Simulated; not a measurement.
# Ti3Sb: the cost of one run

Computed with an electronic-structure code (DFT, levels as named, plane waves, PAW, unless a step's input says otherwise).

## Step 1: Starting point

Symmetry: Pm-3n, No. 223, cubic system. The conventional cell has a = 5.218 Å, b = 5.218 Å, c = 5.218 Å, α = 90.00°, β = 90.00°, γ = 90.00°. Ti (site symmetry -4m2) is surrounded by 2 Ti at 2.61 Å and 4 Sb at 2.92 Å. Sb (site symmetry m-3) is surrounded by 12 Ti at 2.92 Å.

Coordinates:

```xyz
8
Lattice="5.2183 0.0000 0.0000 0.0000 5.2183 0.0000 0.0000 0.0000 5.2183" Properties=species:S:1:pos:R:3 pbc="T T T"
Ti    0.0000    2.6092    1.3046
Ti    0.0000    2.6092    3.9137
Ti    1.3046    0.0000    2.6092
Ti    3.9137    0.0000    2.6092
Ti    2.6092    3.9137    0.0000
Ti    2.6092    1.3046    0.0000
Sb    0.0000    0.0000    0.0000
Sb    2.6092    2.6092    2.6092
```

## Step 2: PBE: cell and atoms

Input file input.yaml:

```yaml
crystal:
  lattice:
    - [5.2183, 0.0, 0.0]
    - [0.0, 5.2183, 0.0]
    - [0.0, 0.0, 5.2183]
  atoms:
    - { symbol: Ti, position: [0.0, 0.5, 0.25] }
    - { symbol: Ti, position: [0.0, 0.5, 0.75] }
    - { symbol: Ti, position: [0.25, 0.0, 0.5] }
    - { symbol: Ti, position: [0.75, 0.0, 0.5] }
    - { symbol: Ti, position: [0.5, 0.75, 0.0] }
    - { symbol: Ti, position: [0.5, 0.25, 0.0] }
    - { symbol: Sb, position: [0.0, 0.0, 0.0] }
    - { symbol: Sb, position: [0.5, 0.5, 0.5] }
  symmetry: { tolerance: 0.0003 }
hamiltonian:
  xc: pbe
  pseudopotentials: { kind: paw, paw: { folder: soft_1 } }
basis:
  ecutwfc: 420
magnetization:
  spin_polarized: false
scf:
  occupations: { method: fermi_dirac, width: 0.1 }
kpoints:
  mp_grid: { grid: [6, 6, 6], shift: [0, 0, 0] }
output:
  forces: true
  stress: true
  eigenvalues: true
relax:
  max_steps: 60
  cell: {}
```

Launch:

```console
$ dft run input.yaml --threads 2 --pin off --max-ram 5632MiB --backend cpu --events-out ev --progress --plain --runs-dir out
```

Q: Estimate wall time and peak memory on 2 threads of Arm Neoverse V1, shared host.

About 27 s, with a peak of 0.51 GiB.
